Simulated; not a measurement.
How far is PAW off for LaRu2?

```yaml
crystal:
  lattice:
    - [0.00000, 3.85500, 3.85500]
    - [3.85500, 0.00000, 3.85500]
    - [3.85500, 3.85500, 0.00000]
  atoms:
    - { symbol: La, position: [0.50000, 0.50000, 0.50000] }
    - { symbol: La, position: [0.75000, 0.75000, 0.75000] }
    - { symbol: Ru, position: [0.12500, 0.12500, 0.12500] }
    - { symbol: Ru, position: [0.62500, 0.12500, 0.12500] }
    - { symbol: Ru, position: [0.12500, 0.12500, 0.62500] }
    - { symbol: Ru, position: [0.12500, 0.62500, 0.12500] }
```

Atom numbers follow the list: La1, La2, Ru3, Ru4, Ru5, Ru6.

The conventional cell has a = 7.710 Å, b = 7.710 Å, c = 7.710 Å, α = 90.00°, β = 90.00°, γ = 90.00°. Around La (atom 1) lie 12 Ru at 3.20 Å and 4 La at 3.34 Å. Ru (atom 3) is surrounded by 6 Ru at 2.73 Å.

The cell is COD entry 1523459, as deposited and not checked against the literature; nothing was relaxed.

Spin–orbit coupling is left out, though it moves levels of the heavy atoms by tenths of an eV or more.

All numbers are computed: DFT, PBE, PAW with the program's default frozen-core files, scalar-relativistic; DFT, PBE, all-electron PAW with datasets made for the crystal, scalar-relativistic; DFT, PBE, all-electron LAPW, scalar-relativistic.

For PAW: a Γ-centred 7×7×7 k mesh, Fermi–Dirac smearing of 0.08 eV, cutoff 420 eV, no spin polarisation. The crystal-made all-electron datasets (AE datasets) take a cutoff of 280 eV at this cell. LAPW targets a basis error of 1 meV/atom. The runs share mesh, smearing and spin set-up. Plane-wave (PAW) pressures include the program's estimate of the Pulay term.

Stress and pressure are positive in compression.

No spin–orbit coupling: at heavy atoms the gradients can be off by tens of per cent for that reason.

In a metal, gradients converge slowly with the k mesh: the values move by tens of per cent from one mesh to another, at times in sign, so only the comparison on one mesh counts.

Levels count from the Fermi level.

```
                             quantity     PAW  AE datasets    LAPW
                       pressure (GPa)    0.25         0.25    0.25
       highest filled level at X (eV)  -0.668       -0.669  -0.669
         lowest empty level at X (eV)   0.081        0.082   0.082
       highest filled level at Γ (eV)  -0.010       -0.011  -0.011
         lowest empty level at Γ (eV)   0.038        0.039   0.039
       highest filled level at L (eV)  -0.108       -0.108  -0.108
         lowest empty level at L (eV)   0.387        0.388   0.388
field gradient Vzz at Ru3 (10²¹ V/m²)   -3.99        -4.47       –
```

PAW's pressure differs from the LAPW value by about 0.01 GPa or less.

Time and hardware: 3 timed runs behind this (inputs of 6 atoms) took 35 s to 2.2 min of wall time each, on 2 threads of Intel Xeon Platinum 8259CL (Skylake/Cascade Lake). Launch command: `dft run input.yaml --threads 2 --pin off --max-ram 6144MiB --backend cpu --events-out ev --progress --plain --runs-dir out`. The hosts were shared, and the program was a development build.
